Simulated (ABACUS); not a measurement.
**TaSeS: single point with PBE**

The system is TaSeS.

```
Ta Se S
1.0
     3.43333    0.00000    0.00000
    -1.71666    2.97335    0.00000
     0.00000    0.00000    6.39995
Ta Se S
1 1 1
Direct
  0.02318 0.01582 0.01090
  0.66014 0.33410 0.74662
  0.33711 0.67548 0.24853
```

The cell comes from a database or a generator and needn't be the stable form of this composition.

The cell isn't the ideal one: atoms moved at random, drawn with an rms of 0.05 Å.

```
Program                                       : ABACUS 3.10.1
Task                                          : single point
Functional                                    : PBE
Potentials or basis                           : PseudoDojo NC SR 0.4.1 PBE standard
Cutoff                                        : 1184 eV
Density cutoff                                : 4735 eV
Basis                                         : plane waves
k mesh                                        : 9 × 9 × 4
Occupations                                   : fermi-dirac, width 0.05 eV
Spin                                          : no spin polarisation
Radial cutoff of the potentials (pseudo_rcut) : 10 bohr
SCF threshold on the density                  : 1e-08
Max SCF steps                                 : 100
Eigensolver                                   : dav
Mixing                                        : broyden
Mixing share                                  : 0.7
Symmetry key                                  : 1
Bands                                         : 22
```

| Quantity | Value |
| --- | --- |
| Pressure | -0.2 GPa |
| Largest force | 0.663 eV/Å |
| Band gap on the k mesh | none (metal or under the smearing width) |

Forces on the atoms (eV/Å):
```
Ta  -0.463 -0.227  0.417
Se   0.309  0.199 -0.073
S    0.154  0.028 -0.344
```

Stress tensor (GPa, compression positive):
```
 0.08  0.28 -0.69
 0.28 -0.47 -0.70
-0.69 -0.70 -0.24
```

Levels at points of the mesh, in eV from the Fermi level:
```
           k point  band 14  band 15  band 16  band 17  band 18  band 19  band 20  band 21  band 22
(0.00, 0.00, 0.00)    -3.44    -1.50    -0.45    -0.41     0.05     0.31     0.41     3.73     3.77
(0.00, 0.00, 0.50)    -3.44    -3.24    -0.50    -0.49     0.28     0.37     0.81     3.98     4.00
```

Wall time 99 s on 4 MPI ranks on Intel(R) Xeon(R) Platinum 8375C CPU @ 2.90GHz (Ice Lake), on a shared host, peak memory 0.72 GiB a rank.

The run has no spin-orbit coupling, so splittings on Ta are missing.
